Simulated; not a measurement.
# Does relaxation matter for the field gradients of Li₂Sn₅?

Start: a computed structure from the Materials Project (it need not be an observed phase).

Space group P4/mbm (No. 127); a = 10.2924, c = 3.1072 Å.

```csv
site,Wyckoff,site symmetry,x,y,z
Li,4h,m.2m,0.8238,0.3238,0.5000
Sn5,8i,m..,0.7937,0.0720,0.0000
Sn9,2d,m.mm,0.0000,0.5000,0.0000
```

One atom of each set is listed.

The numbers come from a DFT calculation (PBE, plane waves and PAW, scalar-relativistic, 420 eV cutoff, Γ-centred 4×4×11 k-points, Fermi–Dirac smearing 0.05 eV).

The largest force at the start is 0.15 eV/Å. Relaxing the ions at fixed cell moves them by 0.039 Å at most (atom 5, Sn) and 0.032 Å rms. End positions:

Li (0.8254, 0.3254, 0.5000)
Sn5 (0.7953, 0.0685, 0.0000)
Sn9 (0.0000, 0.5000, 0.0000)

```
site  moved (Å)                        first shell before                         first shell after  V_zz before (10²¹ V/m²)  η before
  Li      0.022      10 Sn at 3.00–3.23 Å, 2 Li at 3.11 Å      10 Sn at 2.98–3.20 Å, 2 Li at 3.11 Å                    0.033      0.77
 Sn5      0.039  4 Li at 3.04–3.23 Å, 6 Sn at 3.11–3.23 Å  4 Li at 3.08–3.20 Å, 6 Sn at 3.11–3.30 Å                     6.48      0.05
 Sn9      0.000            4 Li at 3.00 Å, 6 Sn at 3.11 Å       4 Li at 2.98 Å, 6 Sn at 3.11–3.12 Å                     7.86      0.91
```

Question: What are V_zz and η after the relaxation?

Answer: 

| site | V_zz after | η after | change of V_zz |
| --- | --- | --- | --- |
| Li | 0.031 | 0.82 | 0.00 |
| Sn5 | 6.06 | 0.10 | -0.42 |
| Sn9 | 8.71 | 0.82 | +0.85 |

The largest change of V_zz is on Sn9, from 7.86 to 8.71. In per cent, |V_zz| changes by -6 to +11 on Sn (all sites that start above 2).

The run finds no gap above 0.1 eV (a metal, or nearly one), so the gradients can move by 10 % or more with the k-mesh. Without spin–orbit coupling (the program notes it for Sn) the gradients can shift by some per cent, and by up to a factor of two, as the program warns.

Timing: of two timed runs behind this (inputs of 14 atoms), the shorter took 2.4 min of wall time and the longer 5.2 min, on one thread of Arm Neoverse V1. Launch command: `dft run input.yaml --threads 1 --pin off --max-ram 3072MiB --backend cpu --events-out ev --progress --plain --runs-dir out`. The hosts were shared, so the times are rough. The program was a development build.
